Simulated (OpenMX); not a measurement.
# Zn in OpenMX: reference runs

Aim: a first look at Zn with PBE, on the cell as given.

Everything below comes from runs of OpenMX 3.8.5. Logs are shortened: lines on timing, memory, paths and dates and some standing lists are left out, and cuts for length are marked.

### 1 The cell of the first run

The cell holds a slab with vacuum, 5 atoms: a = 2.779 Å, b = 2.779 Å, c = 24.075 Å, α = 90.00°, β = 90.00°, γ = 120.00°.

The slab is cut from a database's or a generator's crystal, which needn't be the stable form of the element.

### 2 Single point, PBE (the (1 1 1) slab of Zn, cut from the database cell, not relaxed)

File Zn.dat:

```
System.CurrrentDirectory             ./
System.Name                          Zn
DATA.PATH                            ./DFT_DATA13
level.of.stdout                      1
level.of.fileout                     1
Species.Number                       2
<Definition.of.Atomic.Species
  Zn  Zn6.0H-s3p2d2          Zn_PBE13H
  E   H7.0-s2p1              E
Definition.of.Atomic.Species>

Atoms.Number                         7
Atoms.SpeciesAndCoordinates.Unit     FRAC
<Atoms.SpeciesAndCoordinates
    1  Zn    0.6666666667    0.3333333333    0.3115276234  10.000 10.000
    2  Zn    0.3333333333    0.6666666667    0.4057638117  10.000 10.000
    3  Zn    0.0000000000    0.0000000000    0.5000000000  10.000 10.000
    4  Zn    0.6666666667    0.3333333333    0.5942361883  10.000 10.000
    5  Zn    0.3333333333    0.6666666667    0.6884723766  10.000 10.000
    6  E     0.3333333333    0.6666666667    0.7798538128   0.000  0.000
    7  E     0.6666666667    0.3333333333    0.2201461872   0.000  0.000
Atoms.SpeciesAndCoordinates>

Atoms.UnitVectors.Unit               Ang
<Atoms.UnitVectors
     2.7786128662   -0.0000000000    0.0000000000
    -1.3893064331    2.4063493294   -0.0000000000
     0.0000000000    0.0000000000   24.0749116200
Atoms.UnitVectors>

scf.XcType                           GGA-PBE
scf.SpinPolarization                 off
scf.ElectronicTemperature            580.226
scf.energycutoff                     500.0
scf.maxIter                          100
scf.EigenvalueSolver                 band
scf.Kgrid                            11 11 1
scf.Mixing.Type                      rmm-diisk
scf.Init.Mixing.Weight               0.05
scf.Min.Mixing.Weight                0.001
scf.Max.Mixing.Weight                0.3
scf.Mixing.History                   25
scf.Mixing.StartPulay                8
scf.criterion                        1.0e-8
MD.Type                              nomd
```

Potentials or basis: OpenMX 2013 PBE set, Zn6.0H-s3p2d2, grid cutoff 500 Ry.

The run is started by

```bash
openmx Zn.dat -nt 1 > Zn.std
```

Zn.out:

```text
Required cutoff energy (Ryd) for 3D-grids = 500.0000
      Used cutoff energy (Ryd) for 3D-grids = 488.7477, 488.7477, 500.5675
  Num. of grids of a-, b-, and c-axes = 32, 32, 324

  Num.Grid1.    32
  Num.Grid2.    32
  Num.Grid3.   324

  Cell_Volume =   1086.295361796758 (Bohr^3)
  GridVol     =      0.003274183069 (Bohr^3)
  Cell vectors (bohr) of the grid cell (gtv)
    gtv_a =  0.164088029546, -0.000000000000,  0.000000000000
    gtv_b = -0.082044014773,  0.142104402043, -0.000000000000
    gtv_c =  0.000000000000,  0.000000000000,  0.140416623954
    |gtv_a| =  0.164088029546
    |gtv_b| =  0.164088029545
    |gtv_c| =  0.140416623954

***********************************************************

***********************************************************
                  SCF history at MD= 1
***********************************************************

   SCF=   1  NormRD=  1.000000000000  Uele= -158.221904348652
   SCF=   2  NormRD=  1.510733639428  Uele= -159.147494647577
   SCF=   3  NormRD=  1.476119785934  Uele= -159.238521960570
   SCF=   4  NormRD=  0.863394746206  Uele= -160.986844985726
   SCF=   5  NormRD=  0.584832401209  Uele= -161.881168684317
   SCF=   6  NormRD=  0.428262796536  Uele= -162.386125147558
   SCF=   7  NormRD=  0.324555289829  Uele= -162.694760737971
   SCF=   8  NormRD=  0.249933772644  Uele= -162.898605249024
   SCF=   9  NormRD=  0.228550996441  Uele= -164.053031253825
   SCF=  10  NormRD=  0.143052114682  Uele= -163.755637257524
   SCF=  11  NormRD=  0.023565619284  Uele= -163.984565541876
   SCF=  12  NormRD=  0.011400381930  Uele= -164.101557158662
   SCF=  13  NormRD=  0.002849028114  Uele= -164.126236381708
   SCF=  14  NormRD=  0.000720477260  Uele= -164.125627991581
   SCF=  15  NormRD=  0.000186737771  Uele= -164.126516768281
   SCF=  16  NormRD=  0.000258461438  Uele= -164.126567466559
   SCF=  17  NormRD=  0.000269195584  Uele= -164.126567863350
   SCF=  18  NormRD=  0.000005190498  Uele= -164.126568982542
   SCF=  19  NormRD=  0.000001339432  Uele= -164.126574096030
   SCF=  20  NormRD=  0.000000124788  Uele= -164.126572052393
   SCF=  21  NormRD=  0.000000013339  Uele= -164.126571748892
   SCF=  22  NormRD=  0.000000040925  Uele= -164.126571755579

***********************************************************
        Total energy (Hartree) at MD = 1
***********************************************************

  Uele.       -164.126571755579

  Ukin.        588.299565666557
  UH0.       -8137.425232889053
  UH1.           0.018409949677
  Una.        -447.853709971480
  Unl.        -162.693744130588
  Uxc0.        -56.837531823286
  Uxc1.        -56.837531823286
  Ucore.      7159.348062266610
  Uhub.          0.000000000000
  Ucs.           0.000000000000
  Uzs.           0.000000000000
  Uzo.           0.000000000000
  Uef.           0.000000000000
  UvdW           0.000000000000
  Utot.      -1113.981712754849

  Note:
[... 19 lines left out ...]
  (see also PRB 72, 045121(2005) for the energy contributions)

  Chemical potential (Hartree)      -0.131342426609

***********************************************************
           Eigenvalues (Hartree) of SCF KS-eq.
***********************************************************

   Chemical Potential (Hatree) =  -0.13134242660942
   Number of States            = 100.00000000000001
   Eigenvalues
              Up-spin           Down-spin

   kloop=0
   k1=  -0.45454 k2=  -0.45455 k3=   0.00000

    1   -4.79116051698221  -4.79116051698221
    2   -4.78893898291613  -4.78893898291613
    3   -4.78891686617802  -4.78891686617802
    4   -4.78157256401548  -4.78157256401548
    5   -4.78157250039956  -4.78157250039956
    6   -3.10647529173429  -3.10647529173429
[... 49 lines left out ...]
   56    0.06355536456668   0.06355536456668
   57    0.09029317772586   0.09029317772586
   [... 48 higher levels ...]

   kloop=1
   k1=  -0.45454 k2=  -0.36364 k3=   0.00000

    1   -4.79113721636514  -4.79113721636514
    2   -4.78891203121347  -4.78891203121347
    3   -4.78889715262709  -4.78889715262709
    4   -4.78154972876143  -4.78154972876143
    5   -4.78154962678078  -4.78154962678078
    6   -3.10645247876746  -3.10645247876746
[... 49 lines left out ...]
   56    0.04013040407496   0.04013040407496
   57    0.04917195365468   0.04917195365468
   [... 48 higher levels ...]

   [... 58 further k-points ...]

   kloop=60
   k1=   0.00000 k2=  -0.00000 k3=   0.00000

    1   -4.79125318116152  -4.79125318116152
    2   -4.78902263451411  -4.78902263451411
    3   -4.78901608323945  -4.78901608323945
    4   -4.78165179358178  -4.78165179358178
    5   -4.78165178136373  -4.78165178136373
    6   -3.10606994952267  -3.10606994952267
[... 49 lines left out ...]
   56    0.22399687423150   0.22399687423150
   57    0.34449651618180   0.34449651618180
   [... 48 higher levels ...]

***********************************************************
                   Mulliken populations
***********************************************************

  Total spin moment (muB)   0.000000000

                    Up spin      Down spin     Sum           Diff
      1   Zn      9.964246151  9.964246151  19.928492302   0.000000000
      2   Zn     10.000257470 10.000257470  20.000514940   0.000000000
      3   Zn      9.997343086  9.997343086  19.994686172   0.000000000
      4   Zn     10.000257477 10.000257477  20.000514954   0.000000000
      5   Zn      9.964246147  9.964246147  19.928492293   0.000000000
      6    E      0.036824835  0.036824835   0.073649669   0.000000000
      7    E      0.036824835  0.036824835   0.073649670   0.000000000

 Sum of MulP: up   =    50.00000 down          =    50.00000
              total=   100.00000 ideal(neutral)=   100.00000

  Decomposed Mulliken populations

    1   Zn          Up spin      Down spin     Sum           Diff
            multiple
  s           0    0.999580357  0.999580357   1.999160715   0.000000000
   sum over m      0.999580357  0.999580357   1.999160715   0.000000000
  s           1    0.519605575  0.519605575   1.039211150   0.000000000
   sum over m      0.519605575  0.519605575   1.039211150   0.000000000
  s           2   -0.008120223 -0.008120223  -0.016240447   0.000000000
   sum over m     -0.008120223 -0.008120223  -0.016240447   0.000000000
   sum over m+mul  1.511065709  1.511065709   3.022131418   0.000000000
  px          0    0.999289699  0.999289699   1.998579397   0.000000000
  py          0    0.999296451  0.999296451   1.998592901   0.000000000
  pz          0    0.999520025  0.999520025   1.999040050   0.000000000
   sum over m      2.998106174  2.998106174   5.996212348   0.000000000
  px          1    0.160889558  0.160889558   0.321779115   0.000000000
  py          1    0.161080827  0.161080827   0.322161654   0.000000000
  pz          1    0.117944960  0.117944960   0.235889920   0.000000000
   sum over m      0.439915345  0.439915345   0.879830689   0.000000000
   sum over m+mul  3.438021519  3.438021519   6.876043038   0.000000000
  d3z^2-r^2   0    0.991868119  0.991868119   1.983736239   0.000000000
  dx^2-y^2    0    0.989386494  0.989386494   1.978772989   0.000000000
  dxy         0    0.989436549  0.989436549   1.978873099   0.000000000
  dxz         0    0.993289468  0.993289468   1.986578937   0.000000000
  dyz         0    0.993286188  0.993286188   1.986572376   0.000000000
   sum over m      4.957266819  4.957266819   9.914533639   0.000000000
  d3z^2-r^2   1    0.008255456  0.008255456   0.016510911   0.000000000
  dx^2-y^2    1    0.013501254  0.013501254   0.027002509   0.000000000
  dxy         1    0.013519171  0.013519171   0.027038343   0.000000000
  dxz         1    0.011305031  0.011305031   0.022610061   0.000000000
  dyz         1    0.011311192  0.011311192   0.022622383   0.000000000
   sum over m      0.057892103  0.057892103   0.115784207   0.000000000
   sum over m+mul  5.015158923  5.015158923  10.030317846   0.000000000
[... 129 lines left out ...]
    6    E          Up spin      Down spin     Sum           Diff
            multiple
  s           0    0.017656804  0.017656804   0.035313608   0.000000000
   sum over m      0.017656804  0.017656804   0.035313608   0.000000000
  s           1    0.008801149  0.008801149   0.017602297   0.000000000
   sum over m      0.008801149  0.008801149   0.017602297   0.000000000
   sum over m+mul  0.026457952  0.026457952   0.052915905   0.000000000
  px          0    0.004418097  0.004418097   0.008836195   0.000000000
  py          0    0.004417042  0.004417042   0.008834084   0.000000000
  pz          0    0.001531743  0.001531743   0.003063486   0.000000000
   sum over m      0.010366882  0.010366882   0.020733764   0.000000000
   sum over m+mul  0.010366882  0.010366882   0.020733764   0.000000000

    7    E          Up spin      Down spin     Sum           Diff
            multiple
  s           0    0.017656804  0.017656804   0.035313608   0.000000000
   sum over m      0.017656804  0.017656804   0.035313608   0.000000000
  s           1    0.008801149  0.008801149   0.017602297   0.000000000
   sum over m      0.008801149  0.008801149   0.017602297   0.000000000
   sum over m+mul  0.026457953  0.026457953   0.052915906   0.000000000
  px          0    0.004418097  0.004418097   0.008836195   0.000000000
  py          0    0.004417042  0.004417042   0.008834084   0.000000000
  pz          0    0.001531743  0.001531743   0.003063486   0.000000000
   sum over m      0.010366882  0.010366882   0.020733764   0.000000000
   sum over m+mul  0.010366882  0.010366882   0.020733764   0.000000000

***********************************************************
       xyz-coordinates (Ang) and forces (Hartree/Bohr)
***********************************************************

<coordinates.forces
  7
    1    Zn     1.38931   0.80212   7.50000   0.000044787579 -0.000131555734 -0.001369749417
    2    Zn    -0.00000   1.60423   9.76873  -0.000005124374  0.000002911684  0.001049384333
    3    Zn     0.00000   0.00000  12.03746   0.000000000009 -0.000000000000 -0.000000000682
    4    Zn     1.38931   0.80212  14.30618   0.000005124406 -0.000002911683 -0.001049384018
    5    Zn    -0.00000   1.60423  16.57491  -0.000044787505  0.000131555734  0.001369750687
    6     E    -0.00000   1.60423  18.77491  -0.000001423549  0.000000821901 -0.000162539820
    7     E     1.38931   0.80212   5.30000   0.000001423433 -0.000000821901  0.000162539820
coordinates.forces>

***********************************************************
       Fractional coordinates of the final structure
***********************************************************

     1     Zn     0.66666666670000   0.33333333330000   0.31152762340000
     2     Zn     0.33333333330000   0.66666666670000   0.40576381170000
     3     Zn     0.00000000000000   0.00000000000000   0.50000000000000
     4     Zn     0.66666666670000   0.33333333330000   0.59423618830000
     5     Zn     0.33333333330000   0.66666666670000   0.68847237660000
     6      E     0.33333333330000   0.66666666670000   0.77985381280000
     7      E     0.66666666670000   0.33333333330000   0.22014618720000
```

Wall time 2.6 min (1 thread of Arm Neoverse V2, shared host); peak memory 1.5 GiB.

What came out:

- Free energy: -30313.0035 eV
- Largest force: 0.071 eV/Å
- Band gap on the k mesh: none (metal or under the smearing width)
- Work function: 4.15 eV

Forces on the atoms (eV/Å):
```
Zn   0.002 -0.007 -0.070
Zn   0.000  0.000  0.054
Zn   0.000  0.000  0.000
Zn   0.000  0.000 -0.054
Zn  -0.002  0.007  0.070
```

Levels at points of the mesh, in eV from the Fermi level:
```tsv
k point	band 46	band 47	band 48	band 49	band 50	band 51	band 52	band 53	band 54	band 55
(0.00, 0.00, 0.00)	-7.13	-7.12	-7.11	-5.80	-3.52	-1.90	1.33	3.74	5.35	7.00
```

Caveat: the basis of atomic orbitals isn't converged, which shifts pressures, moduli and gaps.
